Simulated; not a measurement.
# SiGe: moving Ge off its site

SiGe, P6_3mc, a = 3.943 Å, c = 6.510 Å. The structure is a Materials Project entry; whether it is the stable form wasn't checked. The program: PBE, PAW, 420 eV, Γ-centred 12×12×6 mesh on 4 atoms, Gaussian smearing 0.03 eV; no spin polarisation.

```yaml
crystal:
  lattice:
    - [3.94297, 0.00000, 0.00000]
    - [-1.97148, 3.41471, 0.00000]
    - [0.00000, 0.00000, 6.50999]
  atoms:
    - { symbol: Si, position: [0.66667, 0.33333, 0.87464] }
    - { symbol: Si, position: [0.33333, 0.66667, 0.37464] }
    - { symbol: Ge, position: [0.66667, 0.33333, 0.50036] }
    - { symbol: Ge, position: [0.33333, 0.66667, 0.00036] }
```

Atom 3 (Ge) moves by x along the unit vector (0.000, -0.941, -0.338), with its periodic images; all else is held. y is the free energy of the cell over the start, F the force along the path summed over the moved atoms.

| x (Å) | y (meV) | F (eV/Å) |
| --- | --- | --- |
| -0.200 | ? | ? |
| -0.150 | 111.1 | 1.36 |
| -0.100 | 52.1 | 0.99 |
| -0.050 | 13.7 | 0.53 |
| 0.000 | 0.0 | 0.00 |
| 0.050 | 15.2 | -0.62 |
| 0.100 | 63.4 | -1.33 |
| 0.150 | 149.5 | -2.13 |
| 0.175 | 208.3 | -2.57 |
| 0.200 | 278.4 | -3.04 |

**Question.** Fit y = c2 x² + c3 x³ + c4 x⁴ to the energies of the other rows, give the force constant, and predict energy and force of the missing row.

**Answer.** Least squares on the rows shown. y = 5755.6 x² + 5691.2 x³ + 1640.3 x⁴. The force constant is 2 c2 = 11.5 eV/Å² (for all images moving together, not for a lone atom). The force −dy/dx at the missing row is 1.67 eV/Å (computed 1.66). At x = -0.200 the fit asked for gives 187.3 meV. The run gave 186.9 meV, so the fit is 0.4 meV too high, a small miss on the scale of the series.

Time and hardware: 10 of the runs behind this (PBE single point; inputs of 4 atoms) took 3.9 to 15 s of wall time each (median 11 s), on one thread of AMD EPYC 9R45 (Zen 5). Launch command: `dft run input.yaml --threads 1 --pin off --max-ram 2560MiB --backend cpu --events-out ev --progress --plain --runs-dir out`. The hosts were shared with other jobs. The program was a development build.
